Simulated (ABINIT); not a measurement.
HfS2:

```
CELL_PARAMETERS angstrom
3.63966 0.00000 0.00000
-1.81983 3.15204 0.00000
0.00000 0.00000 6.05556
ATOMIC_POSITIONS crystal
Hf 0.00000 0.00000 0.00000
S 0.33333 0.66667 0.23605
S 0.66667 0.33333 0.76395
```

The cell is a database's computed one.

Base run:

- Program: ABINIT 10.8.3 (patched build)
- Functional: PBE
- Potentials or basis: PseudoDojo NC SR PBE v0.4.1 standard
- Cutoff: 680 eV
- k mesh: 6 × 6 × 4
- Occupations: fermi-dirac, width 0.05 eV
- Spin: no spin polarisation

Its results: band gap on the k mesh 1.24 eV, indirect (least direct gap 2.00 eV); largest force 0.189 eV/Å.

**Question.** The run is repeated on the same cell with these changes: functional from PBE to PBEsol; potentials or basis from PseudoDojo NC SR PBE v0.4.1 standard to PseudoDojo NC SR PBEsol v0.4.1 standard. What comes out?

**Answer.** Band gap on the k mesh 1.14 eV, indirect (least direct gap 1.92 eV); largest force 0.050 eV/Å.

Caveats: spin-orbit coupling is left out, which moves the levels of the heavy elements.

A k mesh can miss the band edges.

Wall-clock times with 3 atoms in the input: PBE single point, 8 s on 4 MPI ranks of AMD EPYC 9R14 (Zen 4); PBEsol single point, 24 s on one thread of Intel Xeon 6975P-C (Granite Rapids). Launch command of the longer: `abinit run.abi > log 2>&1`. Each time covers all that its run computed. The hosts were shared, so the times are rough.
